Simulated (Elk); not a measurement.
Compton profiles of Hf (Im-3m)

```yaml
crystal:
  lattice:
    - [-1.80500, 1.80500, 1.80500]
    - [1.80500, -1.80500, 1.80500]
    - [1.80500, 1.80500, -1.80500]
  atoms:
    - { symbol: Hf, position: [0.00000, 0.00000, 0.00000] }
```

Computed, not measured; unless marked otherwise by PBEsol, all-electron APW+lo in Elk 11.2.3 with local patches, scalar-relativistic. k mesh 10×10×10, Fermi-Dirac smearing of 0.027 eV, RKmax 7.5. Cell and positions are as listed in the database, not relaxed. This phase needn't be the one found at ambient conditions.

The momentum density of the 26 electrons in bands (cores left out) is summed up to 8 bohr⁻¹ and integrated over planes: J(p) = ∬ ρ(p) d²p⊥, in electrons a cell per bohr⁻¹, impulse approximation, no correlation correction.

Question: What are the directional profiles (Cartesian directions)?

Answer: 

```tsv
p (bohr⁻¹)	J[100]	J[110]	J[111]
0.00	6.096	6.559	6.256
0.25	6.271	6.196	6.207
0.50	5.693	5.356	5.580
0.75	4.406	4.537	4.503
1.00	3.389	3.517	3.410
1.25	2.792	2.719	2.720
1.50	2.123	2.110	2.150
1.75	1.699	1.725	1.729
2.00	1.471	1.460	1.441
2.25	1.265	1.262	1.269
2.50	1.125	1.132	1.136
2.75	1.034	1.039	1.041
3.00	0.968	0.965	0.965
3.25	0.900	0.900	0.897
3.50	0.831	0.831	0.831
3.75	0.762	0.764	0.764
4.00	0.697	0.695	0.696
```

Question: How many electrons have |p| along the first direction under 4 bohr⁻¹?

Answer: Twice the area under J[100] is 19.06 (the cutoff trims the planes, and the coarse grid in p adds an error of a per cent or so) of 26; the rest lies at higher momentum, in the tails that orthogonality to the cores and any tightly bound shells give, or beyond the cutoff.

Keep in mind: no spin-orbit coupling on heavy atoms; this read-out of Elk was held against a second program or published values on a few crystals only; momentum cutoff trims the tails of tight shells; anisotropy of a metal carries mesh noise.

The Elk run behind this needed 35 s of wall time on one thread of Arm Neoverse V2. The command was `OMP_NUM_THREADS=1 elk`. The host was shared, so the time is rough.
